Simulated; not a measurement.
**MoRh3: properties of a relaxed candidate**

Aim: for this structure of MoRh3, compute bands, density of states and charges, tighten the relaxation, test it by its phonons and get its elastic tensor.

Program: an electronic-structure code. Level of theory: DFT PBE, scalar-relativistic, plane waves, PAW. These are calculated values, not measurements.

1 further run of the same task is left out (set aside as unsound or not needed). Runs told in other sessions of the task aren't counted.

### 1 Starting point

It takes space group P6_3/mmc (No. 194, hexagonal). The conventional cell has a = 5.498 Å, b = 5.498 Å, c = 4.367 Å, α = 90.00°, β = 90.00°, γ = 120.00°. Mo (site symmetry -6m2) has 12 Rh at 2.70 to 2.75 Å in its first shell of neighbours. Rh (site symmetry mm2) is surrounded by 4 Mo at 2.70 to 2.75 Å and 8 Rh at 2.70 to 2.75 Å.

Structure file:

```
CELL_PARAMETERS angstrom
5.49812 0.00000 0.00000
-2.74906 4.76151 0.00000
0.00000 0.00000 4.36698
ATOMIC_POSITIONS crystal
Mo 0.33333 0.66667 0.25000
Mo 0.66667 0.33333 0.75000
Rh 0.83303 0.66606 0.25000
Rh 0.16697 0.83303 0.75000
Rh 0.33394 0.16697 0.25000
Rh 0.16697 0.33394 0.75000
Rh 0.83303 0.16697 0.25000
Rh 0.66606 0.83303 0.75000
```

At a tolerance of 0.05 Å it has space group P6_3/mmc (No. 194); it has 14.29 Å³/atom, an uncorrected energy of -0.26 eV/atom over the elements.

### 2 Static run: bands, density of states and charges

Contents of input.yaml:

```yaml
crystal:
  lattice:
    - [5.4981202621, 0.0, 0.0]
    - [-2.7490601311, 4.76151182, 0.0]
    - [0.0, 0.0, 4.3669814118]
  atoms:
    - { symbol: Mo, position: [0.3333333333, 0.6666666667, 0.25] }
    - { symbol: Mo, position: [0.6666666667, 0.3333333333, 0.75] }
    - { symbol: Rh, position: [0.8330320986, 0.6660641972, 0.25] }
    - { symbol: Rh, position: [0.1669679014, 0.8330320986, 0.75] }
    - { symbol: Rh, position: [0.3339358028, 0.1669679014, 0.25] }
    - { symbol: Rh, position: [0.1669679014, 0.3339358028, 0.75] }
    - { symbol: Rh, position: [0.8330320986, 0.1669679014, 0.25] }
    - { symbol: Rh, position: [0.6660641972, 0.8330320986, 0.75] }
basis:
  ecutwfc: 420
kpoints:
  mp_grid: { grid: [12, 12, 8] }
  band_path:
    path:
      - [[0.0, 0.0, 0.0], [0.5, 0.0, 0.0], [0.33333333, 0.33333333, 0.0], [0.0, 0.0, 0.0], [0.0, 0.0, 0.5], [0.5, 0.0, 0.5], [0.33333333, 0.33333333, 0.5], [0.0, 0.0, 0.5]]
      - [[0.5, 0.0, 0.5], [0.5, 0.0, 0.0]]
      - [[0.33333333, 0.33333333, 0.5], [0.33333333, 0.33333333, 0.0]]
    npoints: 14
hamiltonian:
  xc: pbe
scf:
  occupations: { method: gaussian, width: 0.1 }
  n_extra_bands: 20
output:
  forces: true
  stress: true
  eigenvalues: true
  populations: true
  dos: { projected: true, de: 0.02, nscf_kmesh: { grid: [15, 15, 10] } }
  bader: true
  write_density: true
  write_potential: true
  elf: true
  volumetric_format: npy
```

The run is started by

```
dft run input.yaml --threads 1 --pin off --max-ram 2560MiB --backend cpu --events-out ev --progress --plain --runs-dir out
```

The log of the run:

```text
Warning: RAYON_NUM_THREADS=1 ignored (pool sized by the plan → 1); use --threads N
scf.n_extra_bands = 20 over 65 filled bands (N_el = 130.0): the run solves 85 bands
Engine: dft, aarch64-unknown-linux-gnu
Pseudopotentials: kind: paw
Pseudopotential: Mo, paw, valence charge 14, recommended cutoff 420 eV (normal), Mo.paw
Pseudopotential: Rh, paw, valence charge 17, recommended cutoff 420 eV (normal), Rh.paw
Functional definition: PBE
  parameter kappa = 0.804
  parameter beta = 0.06672455060314922
  exchange = pbe_x(kappa = kappa, mu = beta*pi^2/3)
  correlation = pbe_c(beta = beta)
Crystal: 8 atoms, lattice volume = 114.325 Å³
Basis set: ecut = 420 eV, 2253 PW (Γ), exchange–correlation on 80×80×60 points (8 copies of the dense FFT grid, shifted against one another)
Bands: 85, of which v1, the nominal top of the filled ones, is band 65 counted from 1 (64 counted from 0)
Symmetry: 24 space group operations
Space group: P63/mmc (ITA 194), of the structure as read, at distance tolerance 4.9e-5 Å
k-points: 95 of 1152
Non-local potential: Mo, projectors of the file, l = 0: 3, l = 1: 2, l = 2: 2, l = 3: 1
Non-local potential: Rh, projectors of the file, l = 0: 3, l = 1: 2, l = 2: 2, l = 3: 1
PAW form: soft (Blöchl's): semilocal exchange-correlation on the pseudo side does not see the compensation charge
PAW one-centre angular grid: Mo, 590 points (default); XC on 64 Gauss nodes
PAW one-centre angular grid: Rh, 590 points (default); XC on 64 Gauss nodes
Initial density: superposition of atomic densities (neutral atoms: chi_scale 0, normalization atom), corrected by the library's trained network
Initial wavefunctions: pseudopotential atomic-orbital guess
Functional: x = pbe(κ = 0.804, μ = 0.2195149727645171), c = pbe(β = 0.06672455060314922)
SCF iter   1: F=—  HF=-48331.448342 eV  |F-HF|=—  |Δ(HF+E_count)|=         —  Δρ=6.43e-3  dr2=1.19e-2  ethr=1.77e-3  ⟨swp⟩=5.3  Hψ=27262  notcnv=0  defer=126
preconditioner: auto → Kerker (q_TF=auto, 2.787 Å⁻¹)  [metal: Δε(μ)=0.002 eV  Ē_g=7.710 eV  σ=0.100 eV  W_gap=0.01  n_scr=44 (ndim 8)  ℏωp=28.2 eV  f_vac=0.000  D(μ)=6.82/eV (n_scr^D=70)]
SCF iter   2: F=—  HF=-48331.458760 eV  |F-HF|=—  |Δ(HF+E_count)|=   1.04e-2  Δρ=3.68e-3  dr2=4.14e-3  ethr=9.14e-6  ⟨swp⟩=1.9  Hψ=11393  notcnv=0  defer=206
SCF iter   3: F=—  HF=-48331.461235 eV  |F-HF|=—  |Δ(HF+E_count)|=   2.47e-3  Δρ=4.67e-4  dr2=2.38e-4  ethr=3.18e-6  ⟨swp⟩=2.0  Hψ=10033  notcnv=0  defer=206
SCF iter   4: F=—  HF=-48331.461241 eV  |F-HF|=—  |Δ(HF+E_count)|=   6.28e-6  Δρ=1.56e-4  dr2=2.44e-5  ethr=1.83e-7  ⟨swp⟩=1.0  Hψ=7066  notcnv=0  defer=206
SCF iter   5: F=—  HF=-48331.461248 eV  |F-HF|=—  |Δ(HF+E_count)|=   6.75e-6  Δρ=2.96e-5  dr2=6.28e-7  ethr=1.88e-8  ⟨swp⟩=2.2  Hψ=9184  notcnv=0  defer=206
SCF iter   6: F=-48331.461248 eV  HF=-48331.461248 eV  |F-HF|=5.36e-8  |Δ(HF+E_count)|=   3.16e-8  Δρ=8.99e-6  dr2=9.23e-8  ethr=7.69e-11  ⟨swp⟩=12.7  Hψ=50693  notcnv=0
SCF 1 converged in 6 iterations: F = -48331.461248 eV  dr2 = 9.23e-8
NSCF: frozen V_eff on 129 k-points
NSCF: frozen V_eff on 162 k-points
SCF converged after 6 iterations
Free energy (F): -48331.461248 eV
Harris-Foulkes:  -48331.461248 eV  (|F-HF|=5.36e-8)
Internal energy: -48331.427369 eV  (E = F + TS)
E sigma→0 (E₀):  -48331.444308 eV
Entropy (-TS):   -0.033878 eV (-4.235 meV/atom)
Fermi energy:    22.023150 eV
--- Per-component energies (eV) ---
  E_band       = -651.338384
  E_kinetic    = 4320.081168
  E_local      = -11225.891773  (includes V_loc(G=0)·N_el)
  E_nonlocal   = 2407.718200
  E_hartree    = 3944.881286
  E_xc         = -1699.668620
  E_vxc        = -2131.221015  (∫ρ·V_xc dr)
  E_paw        = -27922.023509  (= ΣΔE_a)
  E_vpaw       = -1911.773159  (= ΣTr[D̂ρ^β])
  E_aug_tail   = 0.005304  (compensation charges beyond the density's cutoff)
  E_ewald      = -18156.529426
  E_smearing   = -0.033878  (= −TS)
  E_closure    = -0.000000  (closes the sum)
  Σ components = -48331.461248   (vs F -48331.461248, Δ=0.00e0)
--- Forces (eV/Å), atoms counted from 1 ---
  atom   1  Mo    -0.00000000     0.00000000     0.00000000
  atom   2  Mo     0.00000000    -0.00000000     0.00000000
  atom   3  Rh     0.00000000    -0.00084403     0.00000000
  atom   4  Rh     0.00073095    -0.00042201     0.00000000
  atom   5  Rh     0.00073095     0.00042201     0.00000000
  atom   6  Rh    -0.00000000     0.00084403     0.00000000
  atom   7  Rh    -0.00073095     0.00042201     0.00000000
  atom   8  Rh    -0.00073095    -0.00042201     0.00000000
  max |Σ_I F_I| component: 1.15e-17 eV/Å
--- Stress (GPa, compression-positive) ---
       -0.029039      -0.000000       0.000000
        0.000000      -0.029039       0.000000
        0.000000       0.000000      -0.017645
  P = ⅓ Tr σ = -0.0252 GPa (-0.252 kbar)
--- Band table (eV; the first three rows and the last of 95) ---
  k-point 0: bands = ["-56.8465", "-56.7854", "-56.7854", "-56.7745", "-56.7502", "-56.7502", "-39.5620", "-39.5598", "-24.9686", "-24.9346", "-24.8244", "-24.8164", "-24.8164", "-24.7979", "-24.7979", "-24.7719", "-24.7719", "-24.6736", "-24.5745", "-24.5745", "-24.5056", "-24.5032", "-24.4763", "-24.4763", "-24.4733", "-24.4733", "-13.6243", "-13.6243", "-13.6093", "-13.6093", "-13.5979", "-13.5831", "14.1655", "16.0080", "16.0745", "16.0745", "16.1440", "16.6411", "16.6411", "16.7088", "16.7088", "16.7346", "16.8098", "18.6239", "18.9117", "18.9117", "19.2309", "19.2309", "19.2425", "19.5545", "19.7626", "19.7626", "19.9431", "19.9431", "19.9474", "19.9474", "19.9931", "19.9931", "20.3161", "20.3161", "20.5394", "20.8697", "22.2261", "22.5424", "22.5435", "23.0467", "23.0636", "23.0636", "23.4531", "23.4531", "23.6724", "23.6724", "24.0307", "24.0307", "25.5620", "25.5620", "26.2345", "27.4089", "27.4089", "27.9882", "31.2904", "32.1183", "32.1183", "32.9248", "32.9465"]
  k-point 1: bands = ["-56.8438", "-56.7841", "-56.7841", "-56.7772", "-56.7516", "-56.7516", "-39.5620", "-39.5600", "-24.9590", "-24.9347", "-24.8627", "-24.8627", "-24.8205", "-24.7896", "-24.7896", "-24.7408", "-24.7408", "-24.6672", "-24.5676", "-24.5676", "-24.5187", "-24.5098", "-24.4768", "-24.4768", "-24.4727", "-24.4727", "-13.6232", "-13.6232", "-13.6093", "-13.6093", "-13.5980", "-13.5848", "14.3304", "16.0543", "16.1435", "16.1435", "16.1747", "16.1747", "16.2137", "16.3189", "17.3016", "17.3016", "17.3237", "18.6316", "18.6316", "18.7319", "18.7325", "19.1731", "19.1731", "19.2878", "19.2878", "19.3326", "19.7228", "19.7228", "19.9047", "19.9047", "20.4979", "20.4979", "20.8674", "21.0715", "21.0715", "21.3205", "22.1602", "22.4025", "22.5060", "22.5342", "23.0876", "23.0876", "23.4382", "23.4382", "23.6639", "23.6639", "23.8011", "23.8011", "25.3090", "25.3090", "25.9577", "27.2714", "27.2714", "27.8006", "31.8750", "32.0494", "32.0494", "32.5846", "32.5846"]
  k-point 2: bands = ["-56.8360", "-56.7850", "-56.7802", "-56.7802", "-56.7554", "-56.7554", "-39.5620", "-39.5604", "-24.9398", "-24.9344", "-24.8988", "-24.8988", "-24.8296", "-24.8296", "-24.8014", "-24.6738", "-24.6738", "-24.6489", "-24.5568", "-24.5568", "-24.5568", "-24.5284", "-24.4782", "-24.4782", "-24.4728", "-24.4728", "-13.6202", "-13.6202", "-13.6094", "-13.6094", "-13.5983", "-13.5889", "14.7962", "15.9029", "15.9029", "16.0563", "16.1820", "16.3133", "16.3133", "16.3876", "17.7404", "17.7807", "17.7807", "17.8218", "17.8218", "17.9191", "19.0516", "19.0920", "19.0920", "19.1407", "19.4584", "19.4584", "19.6149", "19.6149", "20.0329", "20.0329", "20.8378", "20.8508", "20.8508", "21.5105", "21.6856", "22.0266", "22.0266", "22.3440", "22.5076", "22.5325", "23.0980", "23.0980", "23.2264", "23.2264", "23.5703", "23.5703", "23.6352", "23.6352", "24.6490", "24.6490", "25.1833", "26.8428", "26.8428", "27.2039", "31.8560", "31.8560", "32.0552", "32.0552", "32.1750"]
  k-point 94: bands = ["-56.7898", "-56.7898", "-56.7885", "-56.7885", "-56.7678", "-56.7678", "-39.5622", "-39.5622", "-24.8733", "-24.8733", "-24.8558", "-24.8558", "-24.8113", "-24.8113", "-24.6820", "-24.6820", "-24.6802", "-24.6802", "-24.5943", "-24.5943", "-24.5839", "-24.5839", "-24.5295", "-24.5295", "-24.5024", "-24.5024", "-13.6310", "-13.6310", "-13.6268", "-13.6268", "-13.5929", "-13.5929", "16.9700", "16.9700", "17.0326", "17.0326", "17.0816", "17.0816", "17.3841", "17.3841", "17.9281", "17.9281", "18.2170", "18.2170", "18.3023", "18.3023", "18.4378", "18.4378", "18.7507", "18.7507", "18.7783", "18.7783", "18.9339", "18.9339", "19.1641", "19.1641", "20.0529", "20.0529", "20.3357", "20.3357", "20.5069", "20.5069", "20.7622", "20.7622", "22.0099", "22.0099", "22.7715", "22.7715", "23.1052", "23.1052", "23.1372", "23.1372", "23.4498", "23.4498", "24.1361", "24.1361", "24.3348", "24.3348", "29.8104", "29.8104", "31.9885", "31.9885", "32.3949", "32.3949", "36.6802"]
--- Löwdin populations: 8 sites ---
  site symbol       q [e]
     0     Mo     13.9004
     1     Mo     13.9004
     2     Rh     16.9001
     3     Rh     16.9001
     4     Rh     16.9001
     5     Rh     16.9001
     6     Rh     16.9001
     7     Rh     16.9001
  spilling = 0.006143 (of n_electrons = 130.000000)
--- Bader charges: 8 sites ---
  site symbol  charge [e]  shift [e]
     0     Mo      0.9580     0.0004
     1     Mo      0.9580     0.0004
     2     Rh     -0.3193     0.0001
     3     Rh     -0.3193     0.0001
     4     Rh     -0.3194     0.0001
     5     Rh     -0.3193     0.0001
     6     Rh     -0.3193     0.0001
     7     Rh     -0.3193     0.0001
  estimated error of the sums over rays = 3.6e-4 e
```

It took 4.1 min on 1 thread of Arm Neoverse V2, shared host; peak memory 1.1 GiB.

Per atom:

| atom | Löwdin electrons | Bader charge (e) | Bader volume (Å³) |
| --- | --- | --- | --- |
| Mo1 | 13.90 | +0.96 | 12.9 |
| Mo2 | 13.90 | +0.96 | 12.9 |
| Rh3 | 16.90 | -0.32 | 14.8 |
| Rh4 | 16.90 | -0.32 | 14.8 |
| Rh5 | 16.90 | -0.32 | 14.8 |
| Rh6 | 16.90 | -0.32 | 14.8 |
| Rh7 | 16.90 | -0.32 | 14.8 |
| Rh8 | 16.90 | -0.32 | 14.8 |

The Löwdin counts miss 0.80 of the 130 electrons, which the atomic orbitals do not span, so they are no charges.

bands.tsv at the labelled points (eV, zero at the Fermi level; the bands nearest the Fermi level):

| point | band 62 | band 63 | band 64 | band 65 | band 66 | band 67 | band 68 | band 69 |
| --- | --- | --- | --- | --- | --- | --- | --- | --- |
| Γ | -1.15 | 0.20 | 0.52 | 0.52 | 1.02 | 1.04 | 1.04 | 1.43 |
| M | -1.28 | -1.23 | -0.97 | -0.28 | -0.19 | 0.14 | 0.28 | 0.35 |
| K | -1.39 | -1.04 | -0.76 | -0.76 | 0.24 | 0.46 | 0.53 | 0.53 |
| Γ | -1.15 | 0.20 | 0.52 | 0.52 | 1.02 | 1.04 | 1.04 | 1.43 |
| A | -0.36 | 0.40 | 0.40 | 0.58 | 0.58 | 0.58 | 0.58 | 0.82 |
| L | -1.47 | -1.23 | -1.23 | -0.21 | -0.21 | 0.53 | 0.53 | 0.83 |
| H | -1.52 | -1.26 | -1.26 | -0.01 | -0.01 | 0.75 | 0.75 | 1.08 |
| A | -0.36 | 0.40 | 0.40 | 0.58 | 0.58 | 0.58 | 0.58 | 0.82 |
| L | -1.47 | -1.23 | -1.23 | -0.21 | -0.21 | 0.53 | 0.53 | 0.83 |
| M | -1.28 | -1.23 | -0.97 | -0.28 | -0.19 | 0.14 | 0.28 | 0.35 |
| H | -1.52 | -1.26 | -1.26 | -0.01 | -0.01 | 0.75 | 0.75 | 1.08 |
| K | -1.39 | -1.04 | -0.76 | -0.76 | 0.24 | 0.46 | 0.53 | 0.53 |

Counts of states by energy window (eV from the Fermi level), total and by projection:

```
from  to  total  Mo 4d  Rh 5s  Rh 4d
  -7  -6   1.11   0.08   0.57   0.20
  -6  -5  11.26   1.91   1.39   7.35
  -5  -4  10.99   1.57   0.59   8.44
  -4  -3  11.15   1.43   0.39   9.02
  -3  -2  14.25   2.05   0.46  11.38
  -2  -1  11.23   2.11   0.41   8.22
  -1   0   5.78   1.02   0.22   4.24
   0   1   9.05   3.35   0.34   5.16
   1   2   8.97   4.49   0.39   3.80
   2   3   3.01   0.91   0.71   0.87
   3   4   1.72   0.29   0.50   0.28
   4   5   2.02   0.25   0.57   0.23
   5   6   1.88   0.13   0.52   0.15
```

Below -7 eV lie 64 or so more states.

Density in a lattice plane of the grid's cell (edges 5.50 and 5.50 Å, at 0.250 of the third edge), which holds Mo and Rh.

Values in e/Å³, 12 rows by 12 columns:
```
 0.36  0.34  0.38  0.40  0.36  0.36  0.35  0.34  0.39  0.39  0.35  0.37
 0.97  0.38  0.28  0.36  1.00  1.70  0.90  0.36  0.28  0.39  1.10  1.95
 1.90  0.40  0.36  1.63  5.27  5.27  1.63  0.36  0.40  1.90  7.49  7.48
 1.04  0.36  1.00  5.27  6.50  5.12  0.90  0.36  1.17  7.66 13.94  7.69
 0.39  0.36  1.70  5.27  5.12  1.81  0.35  0.40  2.03  7.59  7.66  2.20
 0.26  0.35  0.90  1.63  0.90  0.35  0.26  0.38  1.00  1.92  1.00  0.38
 0.39  0.34  0.36  0.36  0.36  0.40  0.38  0.35  0.38  0.39  0.36  0.39
 1.04  0.39  0.28  0.40  1.17  2.03  1.00  0.38  0.28  0.39  1.14  2.03
 1.90  0.39  0.39  1.90  7.66  7.59  1.92  0.39  0.39  1.92  7.60  7.65
 0.98  0.35  1.10  7.49 13.94  7.66  1.00  0.36  1.14  7.60 13.95  7.54
 0.36  0.37  1.95  7.48  7.69  2.20  0.38  0.39  2.03  7.65  7.54  2.13
 0.25  0.36  0.97  1.90  1.04  0.39  0.26  0.39  1.04  1.90  0.98  0.36
```
Columns run along the first of these edges and rows up along the second, over one cell in 12 and 12 even steps from the bottom left corner. Atoms in the plane (fractional): Mo at (0.33, 0.67), Rh at (0.83, 0.67), Rh at (0.33, 0.17), Rh at (0.83, 0.17).

ELF in the same plane.

Ten even steps from ' ' (0.20) to '@' (0.77):
```
......      ..........  ............      ......
    ....    ....            ......  ......      
..    ......    ..::----..    ........  ..::::::
--    ....    --**%%%%##==      ..    ::++****++
==..  ..    ++%%@@@@@@%%++    ..  ..==##@@@@@@##
--....  ..++@@##++++%%%%==    ....==%%@@@@@@@@##
::....  --%%@@++--**@@**..  ....--##@@@@@@@@%%++
....  ..++@@@@##%%@@##::  ......==##@@@@@@%%**::
....  ..++%%@@%%%%++::  ........--**%%%%**==::..
::..    ::==++==::    ..::..    ..--==--..    ..
....                ..........            ......
......        ........      ..                  
::................::--::..      ....    ..::::::
--..  ....  ..--++####++--            ::++**##**
==..  ..  ..==##@@@@@@##==          ==##@@@@@@##
--  ..  ..==##@@@@@@@@##--      ..==%%@@@@@@@@##
..  ..  --**@@@@@@@@%%++..  ..  ::**@@@@@@@@%%++
  ..  ..==##@@@@@@%%++::  ..  ..==##@@@@@@%%++::
....  ..--**##%%##==::......  ..==**%%##**==..  
....    ::--====::......::......::====--::    ..
```
Columns run along the first of these edges and rows up along the second, over one cell in 24 and 20 even steps from the bottom left corner. Atoms in the plane (fractional): Mo at (0.33, 0.67), Rh at (0.83, 0.67), Rh at (0.33, 0.17), Rh at (0.83, 0.17).

Both are smooth fields of the valence electrons: close to the nuclei they are not physical.

[end of part 1 of 3]
